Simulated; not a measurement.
Nb: the effect of functional

Nb:

```
CELL_PARAMETERS angstrom
0.00000 2.12901 2.12901
2.12901 0.00000 2.12901
2.12901 2.12901 0.00000
ATOMIC_POSITIONS crystal
Nb 0.00000 0.00000 0.00000
```

This isn't the form of Nb at room conditions, which is bcc.

The cell isn't the ideal one: volume scaled by 1.02.

Alike in all runs:

* Program: an electronic-structure code
* Task: single point
* Potentials or basis: all-electron LAPW, scalar-relativistic
* Basis error allowed: 0.001 eV/atom
* k mesh: 11 × 11 × 11
* Occupations: fermi-dirac, width 0.05 eV
* Spin: no spin polarisation

```csv
functional,cutoff,pressure (GPa)
LDA,197 eV (chosen from the basis error),-13.7
PBEsol,198 eV (chosen from the basis error),-10.2
r2SCAN,198 eV (chosen from the basis error),?
```

**Question.** What does the run with functional r2SCAN give?

**Answer.** Pressure -5.4 GPa.

Wall time of the runs: LDA single point, 3.9 s; PBEsol single point, 3.9 s; r2SCAN single point, 5.3 s. They ran on one thread of Arm Neoverse V1. The times give a sense of scale, and aren't a controlled comparison. The hosts were shared with other jobs. The program was a development build.
